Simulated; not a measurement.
The system is TaSeS.

```
Ta Se S
1.0
     3.43333    0.00000    0.00000
    -1.71666    2.97335    0.00000
     0.00000    0.00000    6.39995
Ta Se S
1 1 1
Cartesian
  0.0000 0.0000 0.0678
  1.7167 0.9911 4.7610
  0.0000 1.9822 1.5712
```

The cell comes from a database or a generator and needn't be the stable form of this composition.

* Program: an electronic-structure code
* Task: relaxation of cell and atoms
* Functional: PBEsol
* Dispersion: D3(BJ)-ATM
* Potentials or basis: built-in PAW
* Cutoff: 420 eV (not typed: the program's choice for these potentials)
* k mesh: 9 × 9 × 4
* Occupations: fermi-dirac, width 0.05 eV
* Spin: no spin polarisation

At the start: volume 21.78 Å³/atom.

How do energy, volume and symmetry change on relaxing?

It ends after 7 steps and the volume is 18.61 Å³/atom (-14.5 %); space group P3m1 (No. 156, to 0.05 Å).

The path:
```tsv
step	energy change (eV)	largest force (eV/Å)	volume (Å³)
1	0.0000	0.4075	65.33
2	-0.1180	0.7564	56.44
3	-0.1813	0.0749	55.15
4	-0.1830	0.0152	56.42
5	-0.1843	0.0044	55.80
6	-0.1843	0.0020	55.83
7	-0.1833	0.0020	55.83
```

Final structure:
```xyz
3
Lattice="3.3303 0.0000 0.0000 -1.6652 2.8841 0.0000 0.0000 0.0000 5.8129" Properties=species:S:1:pos:R:3 pbc="T T T"
Ta    0.0000    0.0000    0.0625
Se    1.6652    0.9614    4.1705
S     0.0000    1.9228    1.5799
```

Caveat: the plane-wave basis is chosen anew once the cell has moved, so the energies of steps on either side of that aren't comparable; the PAW data sets come from PBE, with cores solved anew for the run's functional, which leaves a small shift of forces and pressure.

The run behind this (3 atoms in its input) took 19 s of wall time on 2 threads of Intel Xeon Platinum 8375C (Ice Lake), with a peak memory of 0.49 GiB. The command was `dft run input.yaml --threads 2 --pin off --max-ram 5632MiB --backend cpu --events-out ev --progress --plain --runs-dir out`. The host was shared, so the time is rough. The program was a development build.
